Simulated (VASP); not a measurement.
Set up this calculation in VASP 6.6.1, as the native input.

| Property | Result |
| --- | --- |
| Task | single point |
| Functional | PBEsol |
| Potentials or basis | VASP PAW PBE potentials, release 64 (Te, W_sv) |
| Cutoff | 520 eV |
| k mesh | 6 × 6 × 2 |
| Occupations | gaussian, width 0.1 eV |
| Spin | no spin polarisation |
| Dipole correction | no |
| Further INCAR settings | ALGO = Fast; EDIFF = 1e-06; NBANDS = 35 |

The structure of Te2W lies in POSCAR:

```
Te2W
1.0
    3.5615466478      0.0000000000      0.0000000000
   -1.7807733239      3.0843898738      0.0000000000
    0.0000000000      0.0000000000     14.8472257000
Te W
4 2
Direct
    0.3333333300      0.6666666700      0.8708151000
    0.6666666700      0.3333333300      0.1291849000
    0.6666666700      0.3333333300      0.3708151000
    0.3333333300      0.6666666700      0.6291849000
    0.3333333300      0.6666666700      0.2500000000
    0.6666666700      0.3333333300      0.7500000000
```

Measurements of this composition are mostly on another form, of space group No. 31.

The input as run:

INCAR

```
SYSTEM = Te2W
  ALGO = Fast
  EDIFF = 1E-6
  ENCUT = 520
  GGA = PS
  ISIF = 2
  ISMEAR = 0
  LASPH = .TRUE.
  LCHARG = .FALSE.
  LREAL = .FALSE.
  LWAVE = .FALSE.
  NBANDS = 35
  NELM = 100
  PREC = Accurate
  SIGMA = 0.1
```

KPOINTS

```
k-points
0
G
  6 6 2
  0 0 0
```

Potentials or basis: VASP PAW PBE potentials, release 64 (Te, W_sv).

The run is started by

```console
$ cat potpaw_PBE.64/Te/POTCAR potpaw_PBE.64/W_sv/POTCAR > POTCAR
$ mpirun -np 1 vasp_std > vasp.out
```

Results of the run:

```json
{
 "Pressure": "-2.3 GPa",
 "Largest force": "0.019 eV/Å",
 "Band gap on the k mesh": "0.94 eV, direct"
}
```

Caveat: the PAW data sets were made with another functional, which shifts forces and pressure a little; spin-orbit coupling is left out, which moves the levels of the heavy elements; this functional lacks dispersion, which binds the layers, so the pressure and a relaxed spacing across them are unreliable.

Wall time 110 s on 1 thread of Intel(R) Xeon(R) Platinum 8259CL CPU @ 2.50GHz (Skylake/Cascade Lake), on a shared host, peak memory 0.31 GiB.
